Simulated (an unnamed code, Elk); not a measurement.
# MnIr: density and ELF between two neighbours

```
Mn Ir
1.0
     2.72590    0.00000    0.00000
     0.00000    2.72590    0.00000
     0.00000    0.00000    3.64300
Mn Ir
1 1
Direct
  0.50000 0.50000 0.50000
  0.00000 0.00000 0.00000
```

Atoms are numbered in the order listed.

The conventional cell has a = 2.726 Å, b = 2.726 Å, c = 3.643 Å, α = 90.00°, β = 90.00°, γ = 90.00°. Around Mn (atom 1) lie 8 Ir at 2.65 Å and 4 Mn at 2.73 Å. Around Ir (atom 2) lie 8 Mn at 2.65 Å and 4 Ir at 2.73 Å.

The geometry is COD entry 1537920, unchecked; take it as a test cell.

Runs of this kind can end on a higher state of the open shell or of the magnetic order, so this needn't be the ground state of the method.

Spin–orbit coupling is left out, though it moves levels of the heavy atoms by tenths of an eV or more.

These are results of DFT, PBE, all-electron APW+lo, Dirac cores, scalar-relativistic bands in Elk 11.2.3 with local patches, not measurements.

Numerical set-up: a Γ-centred 11×11×8 k mesh, Fermi–Dirac smearing of 0.0816 eV, R·Kmax = 8 on the mean sphere radius, lmax = 10, spin-polarised from start moments Mn1 up, ending with a cell moment of 1.57 μB; the unnamed code's LAPW agrees with Elk's plain run of this crystal in finding no gap and within 0.2 μB a magnetic atom in the moment (where the two part, Elk's levels and gaps are left out).

The line runs from the nucleus of Mn1 to its nearest neighbour, Ir2 or a periodic image of it, 2.652 Å away.

Sphere radii: Mn 2.03, Ir 2.37 bohr.

The ELF can kink where the line crosses a sphere's surface.

Rows next to the minimum are withheld:

```tsv
x (Å)	density (e/Å³)	ELF	spin density (μB/Å³)
0.090	598	0.73	1.1
0.180	81.7	0.44	2.26
0.270	24.3	0.23	2.13
0.360	17	0.69	1.52
0.449	10.3	0.78	0.968
0.539	5.6	0.72	0.592
0.629	2.93	0.58	0.359
0.719	1.58	0.39	0.219
0.809	0.918	0.24	0.135
1.528	0.552	0.33	-0.0121
1.618	0.726	0.33	-0.0197
1.708	1.03	0.36	-0.0292
1.798	1.56	0.43	-0.0415
1.888	2.51	0.52	-0.0573
1.978	4.2	0.60	-0.076
2.068	7.14	0.60	-0.0924
2.158	12.2	0.48	-0.0929
2.247	23.8	0.33	-0.0561
2.337	69.8	0.50	-0.00258
2.427	244	0.71	-0.122
2.517	602	0.28	-0.126
```

What are the place and value of the density minimum between the two nuclei?

0.37 e/Å³, about 1.17 Å from Mn1, where the ELF is 0.27.

Wall times with 2 atoms in the input: unnamed code, 4.8 min, on one thread of Arm Neoverse V1. Each time covers all that its run computed. The hosts were shared with other jobs. The unnamed code was a development build.
